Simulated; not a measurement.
# VO2: from the listed structure to its properties, part 3 of 4

The task, for VO2: find the equilibrium cell and compute bands, density of states and charges.

DFT r2SCAN, scalar-relativistic, plane waves, PAW.

**4. Electronic structure at the relaxed geometry**

The COD entry's cell or inner coordinates are ideal or old and differ from later refinements, so a difference from it is no clean test against experiment.

The input, input.yaml:

```yaml
crystal:
  lattice:
    - [4.5406265658, 0.0, 0.0]
    - [0.0, 4.5406265658, 0.0]
    - [0.0, 0.0, 2.8298405836]
  atoms:
    - { symbol: V, position: [0.0, 0.0, 0.0], spin: 0.98 }
    - { symbol: V, position: [0.5, 0.5, 0.5], spin: 0.98 }
    - { symbol: O, position: [0.3003240502, 0.3003240502, 0.0] }
    - { symbol: O, position: [0.1996759498, 0.8003240502, 0.5] }
    - { symbol: O, position: [0.6996759498, 0.6996759498, 0.0] }
    - { symbol: O, position: [0.8003240502, 0.1996759498, 0.5] }
basis:
  ecutwfc: 500
kpoints:
  mp_grid: { grid: [8, 8, 12] }
  band_path:
    path:
      - [[0.0, 0.0, 0.0], [0.0, 0.5, 0.0], [0.5, 0.5, 0.0], [0.0, 0.0, 0.0], [0.0, 0.0, 0.5], [0.0, 0.5, 0.5], [0.5, 0.5, 0.5], [0.0, 0.0, 0.5]]
      - [[0.0, 0.5, 0.0], [0.0, 0.5, 0.5]]
      - [[0.5, 0.5, 0.0], [0.5, 0.5, 0.5]]
    npoints: 14
hamiltonian:
  xc: r2scan
scf:
  occupations: { method: gaussian, width: 0.1 }
  n_extra_bands: 15
output:
  forces: true
  stress: true
  eigenvalues: true
  populations: true
  dos: { projected: true, de: 0.02, nscf_kmesh: { grid: [12, 12, 18] } }
  bader: true
  write_density: true
  write_potential: true
  elf: true
  volumetric_format: npy
magnetization:
  spin_polarized: true
checkpoint:
  read: start.run
  write: ck
  compress: false
  write_wavefunctions: false
  write_every: 100000
```

Launch:

```
dft run input.yaml --threads 2 --pin off --max-ram 5120MiB --backend cpu --events-out ev --progress --plain --runs-dir out
```

What it wrote:

```text
Warning: RAYON_NUM_THREADS=2 ignored (pool sized by the plan → 2); use --threads N
scf.n_extra_bands = 15 over 25 filled bands (N_el = 50.0): the run solves 40 bands
Engine: dft, aarch64-unknown-linux-gnu
Pseudopotentials: kind: paw
Pseudopotential: V, paw, valence charge 13, recommended cutoff 500 eV (meta_gga), V.paw
Pseudopotential: O, paw, valence charge 6, recommended cutoff 500 eV (meta_gga), O.paw
Functional definition: r2SCAN
  parameter k0 = 0.174
  parameter k1 = 0.065
  parameter a1 = 4.9479
  exchange = r2scan_x(k0 = k0, k1 = k1, a1 = a1)
  correlation = r2scan_c
Crystal: 6 atoms, lattice volume = 58.344 Å³
Basis set: ecut = 500 eV, 1511 PW (Γ), exchange–correlation on 144×144×96 points (64 copies of the dense FFT grid, shifted against one another)
Bands: 40, of which v1, the nominal top of the filled ones, is band 25 counted from 1 (24 counted from 0)
Symmetry: 16 space group operations
Space group: P42/mnm (ITA 136), of the structure as read, at distance tolerance 3.9e-5 Å
Magnetic group: BNS 136.495 (UNI 1155), of the structure as read, at distance tolerance 3.9e-5 Å
k-points: 105 of 768
Non-local potential: V, projectors of the file, l = 0: 3, l = 1: 2, l = 2: 3, l = 3: 1
Non-local potential: O, projectors of the file, l = 0: 2, l = 1: 2, l = 2: 1
PAW form: soft (Blöchl's): semilocal exchange-correlation on the pseudo side does not see the compensation charge
PAW frozen core: V, regenerated for the run's functional (the file was generated under x = pbe(κ = 0.804, μ = 0.2195149727645171), c = pbe(β = 0.06672455060314922))
PAW frozen core: O, regenerated for the run's functional (the file was generated under x = pbe(κ = 0.804, μ = 0.2195149727645171), c = pbe(β = 0.06672455060314922))
PAW one-centre angular grid: V, 590 points (default); XC on 160 Gauss nodes
PAW one-centre angular grid: O, 302 points (default); XC on 160 Gauss nodes
Initial density: read from a saved state, or passed on in memory by an earlier SCF of this step, an earlier step, the calling program or the single point that the run made first
Stability of the state it starts from, as read at its close in the collinear treatment: not read, because the mixer in use, unlike msr1, does not test its closes by its own steps (another_mixer); its run was given moments
Starting moments: Σ|m| = 1.96 μB on 2 of 6 sites; this step starts from the density that it was given
Initial wavefunctions: pseudopotential atomic-orbital guess
Functional: x = r2scan, c = r2scan; τ floored in thin density (d = 2e-4 eV/Å³)
iter 1 solved again at ethr=4.83e-8 eV; its pass at ethr=3.10e-3 eV (dr2=2.41e-5 eV) is discarded
SCF iter   1: F=—  HF=-8113.813346 eV  |F-HF|=—  |Δ(HF+E_count)|=         —  Δρ=4.62e-7 (↑3.59e-7 ↓4.62e-7)  dr2=2.91e-10  dr2_τ=1.06e-11  dr2_m=3.76e-12  M=2.000 μB ∫|m|=2.684 μB  β_m=1.20  ethr=4.83e-8  ⟨swp⟩=3.5  Hψ=51258  notcnv=0
eigensolver tolerance schedule: the retry pair's looser diagonalisation over-reported the residual by 82812.09 of it (diagonalisation noise at an unbounded share of the residual, at the tolerance the schedule requests for it); recorded, not acted on — ethr = c·dr2/N_el stays at c = 1.0e-1
preconditioner: auto → Kerker (q_TF=auto, 2.659 Å⁻¹)  [metal: Δε(μ)=0.006 eV  Ē_g=15.170 eV  σ=0.100 eV  W_gap=0.03  n_scr=18 (ndim 8)  ℏωp=28.3 eV  f_vac=0.026  D(μ)=2.74/eV (n_scr^D=22)]
spin=Collinear: Kerker preconditioning applied to the charge; magnetization (m = ρ↑ − ρ↓) channel mixes plain (no charge-response kernel on spin).
SCF iter   2: F=-8113.813346 eV  HF=-8113.813346 eV  |F-HF|=1.28e-10  |Δ(HF+E_count)|=   1.88e-7  Δρ=3.10e-7 (↑2.53e-7 ↓3.10e-7)  dr2=1.50e-10  dr2_τ=1.35e-11  dr2_m=1.30e-12  M=2.000 μB ∫|m|=2.684 μB  ethr=1.00e-12  ⟨swp⟩=10.0  Hψ=43533  notcnv=0
SCF 1 converged in 2 iterations: F = -8113.813346 eV  dr2 = 1.50e-10
this state was not tested for a lower state beside it, because the mixer in use, unlike msr1, does not test its closes by its own steps (another_mixer; see scf.mixing.algorithm and scf.lower_state_search)
NSCF: frozen V_eff on 129 k-points
NSCF: frozen V_eff on 280 k-points
SCF converged after 2 iterations
Magnetization: 2.0000 μB (26.0000 up, 24.0000 down)
Absolute magnetization: 2.6839 μB (∫|ρ↑−ρ↓|, with the PAW one-centre terms)
Spin contamination: 0.0740 ħ² per cell (⟨S²⟩ above its minimum at these occupations)
Per-site moments (μB) at R_I (Å): [(0.8880077012627388, 0.7876527479348925), (0.8880077012627391, 0.7876527479348923), (-0.07779631655029942, 0.7876527479348923), (-0.07779631655029942, 0.7876527479348925), (-0.07779631655029949, 0.7876527479348925), (-0.07779631655029942, 0.7876527479348925)]
Free energy (F): -8113.813346 eV
Harris-Foulkes:  -8113.813346 eV  (|F-HF|=1.28e-10)
Internal energy: -8113.799622 eV  (E = F + TS)
E sigma→0 (E₀):  -8113.806484 eV
Entropy (-TS):   -0.013725 eV (-2.287 meV/atom)
Fermi energy:    10.882594 eV
--- Per-component energies (eV) ---
  E_band       = -489.313214
  E_kinetic    = 1375.842173
  E_local      = -3539.748762  (includes V_loc(G=0)·N_el)
  E_nonlocal   = 89.345400
  E_hartree    = 1435.448167
  E_xc         = -547.399212
  E_vxc        = -791.367181  (∫ρ·V_xc dr)
  E_paw        = -2876.183960  (= ΣΔE_a)
  E_vpaw       = -545.676173  (= ΣTr[D̂ρ^β])
  E_aug_tail   = 0.004593  (compensation charges beyond the density's cutoff)
  E_vtau       = 51.390313  (kinetic-family band-sum trace: ∫τ·v_τ [+ j·A + Jᵃ·Aᵃ] dr)
  E_ewald      = -4050.448696
  E_core_change = -0.659325  (= ΣΔE_core)
  E_smearing   = -0.013725  (= −TS)
  E_closure    = 0.000000  (closes the sum)
  Σ components = -8113.813346   (vs F -8113.813346, Δ=0.00e0)
--- Forces (eV/Å), atoms counted from 1 ---
  atom   1  V      0.00000000    -0.00000000     0.00000000
  atom   2  V      0.00000000     0.00000000     0.00000000
  atom   3  O      0.00027891     0.00027891     0.00000000
  atom   4  O     -0.00027891     0.00027891     0.00000000
  atom   5  O     -0.00027891    -0.00027891     0.00000000
  atom   6  O      0.00027891    -0.00027891     0.00000000
  max |Σ_I F_I| component: 6.07e-18 eV/Å
--- Stress (GPa, compression-positive) ---
        0.002172       0.000000       0.000000
        0.000000       0.002172       0.000000
        0.000000       0.000000       0.006176
  P = ⅓ Tr σ = 0.0035 GPa (0.035 kbar)
--- Band table (eV; the first three rows and the last of 210) ---
  k-point 0 ↑: bands = ["-57.8596", "-57.8498", "-30.5761", "-30.5761", "-30.4694", "-30.4694", "-30.4401", "-30.4184", "-10.2656", "-8.8077", "-8.2767", "-8.2767", "2.8847", "3.5171", "3.8859", "5.2634", "5.2634", "6.3698", "6.3698", "7.3346", "8.7787", "8.9476", "8.9476", "9.3894", "9.8741", "10.2904", "10.3847", "10.3847", "10.7374", "12.9648", "13.0623", "15.3486", "15.3486", "16.6804", "18.4607", "22.2718", "22.2718", "25.4198", "26.0318", "26.3564"]
  k-point 1 ↑: bands = ["-57.8571", "-57.8477", "-30.5704", "-30.5704", "-30.4680", "-30.4680", "-30.4643", "-30.4435", "-10.1900", "-8.7700", "-8.3019", "-8.3019", "2.9946", "3.5975", "3.9759", "5.0944", "5.0944", "6.5908", "6.5908", "7.0390", "8.3120", "8.6881", "8.6881", "9.3980", "10.1839", "10.4130", "10.5920", "10.5920", "10.6488", "12.9140", "13.1710", "15.2300", "15.2300", "16.5915", "18.6916", "22.5918", "22.5918", "25.4233", "26.0511", "26.4590"]
  k-point 2 ↑: bands = ["-57.8503", "-57.8418", "-30.5545", "-30.5545", "-30.5298", "-30.5117", "-30.4644", "-30.4644", "-9.9754", "-8.6721", "-8.3713", "-8.3713", "3.3032", "3.8177", "4.2429", "4.8382", "4.8382", "6.3645", "6.9869", "6.9869", "7.4546", "8.1308", "8.1308", "9.3513", "10.4661", "10.6473", "10.6529", "10.9915", "10.9915", "12.7630", "13.4354", "14.9924", "14.9924", "16.2977", "19.3403", "23.4156", "23.4156", "25.4420", "25.9843", "26.7504"]
  k-point 104 ↓: bands = ["-56.3152", "-56.3152", "-29.3390", "-29.3390", "-29.0243", "-29.0243", "-28.8944", "-28.8944", "-8.9006", "-8.9006", "-8.6510", "-8.6510", "4.2228", "4.2228", "4.2382", "4.2382", "5.5093", "5.5093", "6.0585", "6.0585", "7.8605", "7.8605", "8.5054", "8.5054", "12.4083", "12.4083", "13.0391", "13.0391", "13.1592", "13.1592", "15.5061", "15.5061", "15.5964", "15.5964", "22.4135", "22.4135", "24.7532", "24.7532", "26.1745", "26.1745"]
--- Löwdin populations: 6 sites ---
  site symbol       q [e]    m [muB]
     0      V     11.5666     1.1882
     1      V     11.5666     1.1882
     2      O      6.6756    -0.0986
     3      O      6.6756    -0.0986
     4      O      6.6756    -0.0986
     5      O      6.6756    -0.0986
  spilling = 0.003286 (of n_electrons = 50.000000)
--- Bader charges: 6 sites ---
  site symbol  charge [e]  shift [e]    m [muB]
     0      V      2.2043     0.0032     1.0782
     1      V      2.2043     0.0032     1.0782
     2      O     -1.1021     0.0016    -0.0391
     3      O     -1.1021     0.0016    -0.0391
     4      O     -1.1021     0.0016    -0.0391
     5      O     -1.1021     0.0016    -0.0391
  estimated error of the sums over rays = 5.4e-4 e
```

It took 90 s on 2 threads of Arm Neoverse V2, shared host; peak memory 0.97 GiB.

start.run is the saved state of the run that this one goes on from.

Site by site:

| atom | moment in the atom's sphere (μB) | Löwdin electrons | Bader charge (e) | Bader volume (Å³) |
| --- | --- | --- | --- | --- |
| V1 | 0.89 | 11.57 | +2.20 | 6.7 |
| V2 | 0.89 | 11.57 | +2.20 | 6.7 |
| O3 | -0.08 | 6.68 | -1.10 | 11.2 |
| O4 | -0.08 | 6.68 | -1.10 | 11.2 |
| O5 | -0.08 | 6.68 | -1.10 | 11.2 |
| O6 | -0.08 | 6.68 | -1.10 | 11.2 |

The Löwdin counts miss 0.16 of the 50 electrons, which the atomic orbitals do not span, so they are no charges.

bands.tsv at the labelled points (eV, zero at the Fermi level; the bands nearest the Fermi level):

```tsv
point	band 23 up	band 24 up	band 25 up	band 26 up	band 27 up	band 28 up	band 29 up	band 25 dn
Γ	-1.94	-1.49	-1.01	-0.59	-0.50	-0.50	-0.14	0.66
X	-2.20	-2.20	-0.25	-0.25	0.16	0.16	1.13	1.29
M	-2.80	-2.80	-0.92	-0.92	-0.48	-0.48	1.55	0.62
Γ	-1.94	-1.49	-1.01	-0.59	-0.50	-0.50	-0.14	0.66
Z	-3.22	-3.22	0.52	0.52	0.69	0.69	1.02	1.86
R	-2.55	-2.55	-0.85	-0.85	0.68	0.68	1.39	0.88
A	-2.28	-2.28	0.19	0.19	0.40	0.40	0.68	1.53
Z	-3.22	-3.22	0.52	0.52	0.69	0.69	1.02	1.86
X	-2.20	-2.20	-0.25	-0.25	0.16	0.16	1.13	1.29
R	-2.55	-2.55	-0.85	-0.85	0.68	0.68	1.39	0.88
M	-2.80	-2.80	-0.92	-0.92	-0.48	-0.48	1.55	0.62
A	-2.28	-2.28	0.19	0.19	0.40	0.40	0.68	1.53
```

Counts of states by energy window (eV from the Fermi level), total and by projection:

```
from  to  total  V 3d  O 2p
  -8  -7   1.21  0.30  0.84
  -7  -6   5.94  1.44  4.31
  -6  -5   3.72  0.87  2.74
  -5  -4   4.72  0.64  3.91
  -4  -3   4.72  0.68  3.94
  -3  -2   3.39  0.28  3.06
  -2  -1   0.30  0.02  0.28
  -1   0   1.99  1.67  0.29
   0   1   2.97  2.33  0.59
   1   2   4.00  3.28  0.64
   2   3   3.48  2.81  0.53
   3   4   2.35  1.64  0.45
   4   5   3.46  2.22  1.01
   5   6   1.72  1.06  0.59
```

A further 24 or so states lie below the table's range.

Density in a lattice plane of the grid's cell (edges 4.54 and 4.54 Å, at 0.000 of the third edge), which holds V and O.

Ten even steps from ' ' (0.04 e/Å³) to '@' (16.50 e/Å³):
```
%%**==::                                  ::==**
==--::..                                  ..::--
....                                          ..
                              ....::....        
                            ..::------::..      
                            ..--====--::..      
                            ..::------::        
                              ..::::....        
                                                
                                                
                                                
          ....::::..                            
          ::------::..                          
        ..::--====--..                          
        ..::------::..                          
          ....::....                            
....                                          ..
==--::..                                  ..::--
%%**==::                                  ::==**
@@%%++::                                  ::++%%
```
Columns run along the first of these edges and rows up along the second, over one cell in 24 and 20 even steps from the bottom left corner. Atoms in the plane (fractional): V at (0.00, 0.00), O at (0.30, 0.30), O at (0.70, 0.70).

ELF in the same plane.

Ten even steps from '0' (0.01) to '9' (0.83):
```
899731000000012333113788
887520000000136777532478
654210000001368999973235
111000000002589999997411
000000000013799866799841
000000000014799743599962
000000000013689865799962
000000000012479999999852
000012333211247899997630
000246777542124577764200
003679999874211233321000
025899999997421000000000
026999756898631000000000
026999534799741000000000
014899766899731000000000
111479999998520000000011
653237999986310000001245
887423577763100000002578
888731133321000000013799
789841000000000000014898
```
Columns run along the first of these edges and rows up along the second, over one cell in 24 and 20 even steps from the bottom left corner. Atoms in the plane (fractional): V at (0.00, 0.00), O at (0.30, 0.30), O at (0.70, 0.70).

Both are smooth fields of the valence electrons: close to the nuclei they are not physical.

Spin density (up less down) in a lattice plane of the grid's cell (edges 4.54 and 4.54 Å, at 0.000 of the third edge), which holds V and O.

Ten even steps from '0' (-0.15 e/Å³) to '9' (1.57 e/Å³):
```
764311100000000000111236
443211100000000000011113
222111000000000000000011
111110000000000000000011
111100000000000000000001
000000000000000000000000
000000000000000000000000
000000000000000000000000
000000000000000000000000
000000000000000000000000
000000000000000000000000
000000000000000000000000
000000000000000000000000
000000000000000000000000
110000000000000000000111
111000000000000000001111
211000000000000000011122
431111000000000000111234
763211100000000000111346
985311100000000000111358
```
Columns run along the first of these edges and rows up along the second, over one cell in 24 and 20 even steps from the bottom left corner. Atoms in the plane (fractional): V at (0.00, 0.00), O at (0.30, 0.30), O at (0.70, 0.70).

Outside the cores ELF peaks at 0.83 in the shell around O, 0.6 Å from O; 0.83 beside O, off the lines to its neighbours, 0.7 Å from O.

(Part 3 of 4 ends here.)
